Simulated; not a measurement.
Structures of GaAs: which is lowest?

Plane-wave DFT with scalar-relativistic PAW potentials, cutoff 420 eV, Γ-centred meshes chosen by cell and gap, Gaussian smearing with energies taken to zero width. Every cell was relaxed (cell and atoms) in a run of its own, within the symmetry of its start. Functional: PBEsol.

Relaxed structures (starts from databases or built by putting these elements on another compound's sites):
A. P6_3mc, 4 atoms in the computed cell, a = 3.989 Å, c = 6.576 Å; sites (symmetry × multiplicity) Ga 3m. × 2, As 3m. × 2; start: database
B. F-43m, 2 atoms in the computed cell, a = 5.658 Å; sites (symmetry × multiplicity) Ga -43m × 4, As -43m × 4; start: database

Rank them by energy. Could pressure change the order?

| structure | group | E − E(lowest) (meV/atom) | V (Å³/atom) | gap on mesh (eV) |
| --- | --- | --- | --- | --- |
| B | F-43m | 0.0 | 22.64 | 0.43 |
| A | P6_3mc | 10.4 | 22.66 | 0.43 |

B is lowest, 10 meV/atom under A. The two lowest differ in volume by under 3 %, too little for a first-order estimate of what pressure does to that pair (other pairs aren't weighed here); with rigid cells even 3 % in favour of the higher one would need about 2 GPa. Other structures may lie lower than all of these, and vibrations aren't counted.

Run times: of two timed runs behind this (PBEsol cell relaxation; inputs of 2 to 4 atoms), the shorter needed 6.9 s of wall time and the longer 9.2 s, on 4 to 8 threads of Intel Xeon Platinum 8488C (Sapphire Rapids) or Intel Xeon at 2.7 GHz. The hosts were shared, and the program was a development build.
